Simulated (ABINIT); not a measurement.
# GeSe (Fm-3m) in ABINIT: equation of state

How stiff is GeSe in PBE, and what volume does it want? The cell is scaled to several volumes.

All numbers are computed with ABINIT 10.8.3 (patched build); they aren't measurements. Logs are shortened: lines on timing, memory, paths and dates and some standing lists are left out, and cuts for length are marked. The log counts tension as positive stress, the text compression.

## Step 1: The structure

Symmetry: Fm-3m, No. 225, cubic system. Conventional cell: a = 5.617 Å, b = 5.617 Å, c = 5.617 Å, α = 90.00°, β = 90.00°, γ = 90.00°. Se (site symmetry m-3m) has 6 Ge at 2.81 Å as nearest neighbours. Ge (site symmetry m-3m) has 6 Se at 2.81 Å as nearest neighbours.

Measurements of this composition are mostly on another form, of space group No. 62.

## Step 2: Equation of state, PBE

The input, run.abi:

```
# Datasets: one volume each
ndtset 7
getwfk -1
scalecart1 3*0.9795861087
scalecart2 3*0.9864848297
scalecart3 3*0.9932883884
scalecart4 3*1.0000000000
scalecart5 3*1.0066227096
scalecart6 3*1.0131594038
scalecart7 3*1.0196128224

# Pseudopotentials
pp_dirpath "./"
pseudos "Se.GGA_PBE-JTH.xml, Ge.GGA_PBE-JTH.xml"

# Structure
acell 3.9717532485 3.9717532485 3.9717532485 Angstrom
rprim
     0.0000000000     0.7071067812     0.7071067812
     0.7071067812     0.0000000000     0.7071067812
     0.7071067812     0.7071067812     0.0000000000
ntypat 2
znucl 34 32
natom 2
typat 1 2
xred
     0.5000000000     0.5000000000     0.5000000000
     0.0000000000     0.0000000000     0.0000000000

# Plane-wave basis
ecut 22.0
pawecutdg 44.0

# k points
kptopt 1
ngkpt 8 8 8
nshiftk 1
shiftk 0.0 0.0 0.0

# Exchange and correlation
ixc 11

# Bands and occupations
nband 14
occopt 3
tsmear 0.05 eV

# SCF cycle
nstep 100
tolvrs 1.0e-9

# Output
iomode 3
prtwf 1
prtden 0
prteig 0
prtebands 0
enunit 1
```

Potentials or basis: JTH PAW PBE v2.0.

The run is started by

```bash
$ abinit run.abi > log 2>&1
```

run.abo:

```text
.Version 10.8.3 of ABINIT
 DATASET    1 : space group Fm -3 m (#225); Bravais cF (face-center cubic)
================================================================================
 Values of the parameters that define the memory need for DATASET  1.
     intxc =       0    ionmov =       0      iscf =      17    lmnmax =      18
     lnmax =       6     mgfft =      32  mpssoang =       3    mqgrid =    3001
     natom =       2  nloc_mem =       2    nspden =       1   nspinor =       1
    nsppol =       1      nsym =      48    n1xccc =       1    ntypat =       2
    occopt =       3   xclevel =       2
       mpw =        1397          nfft =       32768          nkpt =          29
 PAW method is used; the additional fine FFT grid is defined by:
   mgfftf=        45    nfftf =     91125
================================================================================
================================================================================
[... 71 lines left out ...]
 DATASET    7 : space group Fm -3 m (#225); Bravais cF (face-center cubic)
================================================================================
 Values of the parameters that define the memory need for DATASET  7.
     intxc =       0    ionmov =       0      iscf =      17    lmnmax =      18
     lnmax =       6     mgfft =      36  mpssoang =       3    mqgrid =    3001
     natom =       2  nloc_mem =       2    nspden =       1   nspinor =       1
    nsppol =       1      nsym =      48    n1xccc =       1    ntypat =       2
    occopt =       3   xclevel =       2
       mpw =        1587          nfft =       46656          nkpt =          29
 PAW method is used; the additional fine FFT grid is defined by:
   mgfftf=        48    nfftf =    110592
================================================================================
================================================================================

--------------------------------------------------------------------------------
------------- Echo of variables that govern the present computation ------------
--------------------------------------------------------------------------------
 -outvars: echo values of preprocessed input variables --------
            acell      7.5055258793E+00  7.5055258793E+00  7.5055258793E+00 Bohr
              amu      7.89600000E+01  7.26100000E+01
             ecut      2.20000000E+01 Hartree
           enunit           1
           getwfk          -1
              ixc          11
           jdtset        1    2    3    4    5    6    7
         kptrlatt        8    0    0      0    8    0      0    0    8
          kptrlen1     5.88184711E+01
          kptrlen2     5.92326994E+01
          kptrlen3     5.96412136E+01
          kptrlen4     6.00442070E+01
          kptrlen5     6.04418624E+01
          kptrlen6     6.08343530E+01
          kptrlen7     6.12218434E+01
[... 150 lines left out ...]
   1.02915514E+03                                ecore*ucvol(ha*bohr**3)
--------------------------------------------------------------------------------

[... 896 lines left out ...]
 getcut: wavevector=  0.0000  0.0000  0.0000  ngfft=  36  36  36
         ecut(hartree)=     22.000   => boxcut(ratio)=   2.24216

 getcut : COMMENT -
  Note that boxcut > 2.2 ; recall that boxcut=Gcut(box)/Gcut(sphere) = 2
  is sufficient for exact treatment of convolution.
  Such a large boxcut is a waste : you could raise ecut
  e.g. ecut=   27.650115 Hartrees makes boxcut=2

 Fine grid specifications (used for densities):

 getcut: wavevector=  0.0000  0.0000  0.0000  ngfft=  48  48  48
         ecut(hartree)=     44.000   => boxcut(ratio)=   2.11393
--------------------------------------------------------------------------------
[... 173 lines left out ...]
 getcut: wavevector=  0.0000  0.0000  0.0000  ngfft=  36  36  36
         ecut(hartree)=     22.000   => boxcut(ratio)=   2.22797

 getcut : COMMENT -
  Note that boxcut > 2.2 ; recall that boxcut=Gcut(box)/Gcut(sphere) = 2
  is sufficient for exact treatment of convolution.
  Such a large boxcut is a waste : you could raise ecut
  e.g. ecut=   27.301212 Hartrees makes boxcut=2

 Fine grid specifications (used for densities):

 getcut: wavevector=  0.0000  0.0000  0.0000  ngfft=  48  48  48
         ecut(hartree)=     44.000   => boxcut(ratio)=   2.10055
--------------------------------------------------------------------------------
[... 142 lines left out ...]
-Cartesian components of stress tensor (GPa)         [Pressure= -2.0637E+00 GPa]
- sigma(1 1)=  2.06368495E+00  sigma(3 2)=  0.00000000E+00
- sigma(2 2)=  2.06368495E+00  sigma(3 1)=  0.00000000E+00
- sigma(3 3)=  2.06368495E+00  sigma(2 1)=  0.00000000E+00

== END DATASET(S) ==============================================================
================================================================================

 -outvars: echo values of variables after computation  --------
            acell      7.5055258793E+00  7.5055258793E+00  7.5055258793E+00 Bohr
           etotal1    -1.0517147483E+02
           etotal2    -1.0517253647E+02
           etotal3    -1.0517326471E+02
           etotal4    -1.0517371495E+02
           etotal5    -1.0517389754E+02
           etotal6    -1.0517384852E+02
           etotal7    -1.0517358761E+02
            fcart1    -0.0000000000E+00 -0.0000000000E+00 -0.0000000000E+00
                      -0.0000000000E+00 -0.0000000000E+00 -0.0000000000E+00
            fcart2    -0.0000000000E+00 -0.0000000000E+00 -0.0000000000E+00
                      -0.0000000000E+00 -0.0000000000E+00 -0.0000000000E+00
            fcart3    -0.0000000000E+00 -0.0000000000E+00 -0.0000000000E+00
                      -0.0000000000E+00 -0.0000000000E+00 -0.0000000000E+00
            fcart4    -0.0000000000E+00 -0.0000000000E+00 -0.0000000000E+00
                      -0.0000000000E+00 -0.0000000000E+00 -0.0000000000E+00
            fcart5    -0.0000000000E+00 -0.0000000000E+00 -0.0000000000E+00
                      -0.0000000000E+00 -0.0000000000E+00 -0.0000000000E+00
[... 38 lines left out ...]
                       0.0000000000E+00  0.0000000000E+00  0.0000000000E+00
           xangst1     2.7511221876E+00  2.7511221876E+00  2.7511221876E+00
                       0.0000000000E+00  0.0000000000E+00  0.0000000000E+00
           xangst2     2.7704969258E+00  2.7704969258E+00  2.7704969258E+00
                       0.0000000000E+00  0.0000000000E+00  0.0000000000E+00
           xangst3     2.7896044051E+00  2.7896044051E+00  2.7896044051E+00
                       0.0000000000E+00  0.0000000000E+00  0.0000000000E+00
           xangst4     2.8084536553E+00  2.8084536553E+00  2.8084536553E+00
                       0.0000000000E+00  0.0000000000E+00  0.0000000000E+00
           xangst5     2.8270532283E+00  2.8270532283E+00  2.8270532283E+00
                       0.0000000000E+00  0.0000000000E+00  0.0000000000E+00
           xangst6     2.8454112310E+00  2.8454112310E+00  2.8454112310E+00
                       0.0000000000E+00  0.0000000000E+00  0.0000000000E+00
           xangst7     2.8635353580E+00  2.8635353580E+00  2.8635353580E+00
                       0.0000000000E+00  0.0000000000E+00  0.0000000000E+00
             xred      5.0000000000E-01  5.0000000000E-01  5.0000000000E-01
                       0.0000000000E+00  0.0000000000E+00  0.0000000000E+00
 Calculation completed.
```

Run time: 83 s. Hardware: 1 thread of AMD EPYC 9R14 (Zen 4), shared host; peak memory 0.17 GiB.

What came out:

- Equilibrium volume: 22.72 Å³/atom
- Bulk modulus: 57 GPa
- Pressure derivative of the bulk modulus: 4.5 (rough: it moves with the points fitted)

Energy against volume, from the lowest point:
```csv
volume (Å³/atom),energy (meV/atom)
20.822,32.96
21.265,18.52
21.708,8.61
22.151,2.48
22.594,0.00
23.037,0.67
23.481,4.22
```

Caveat: pressures at fixed basis lie under the slope of the energies.
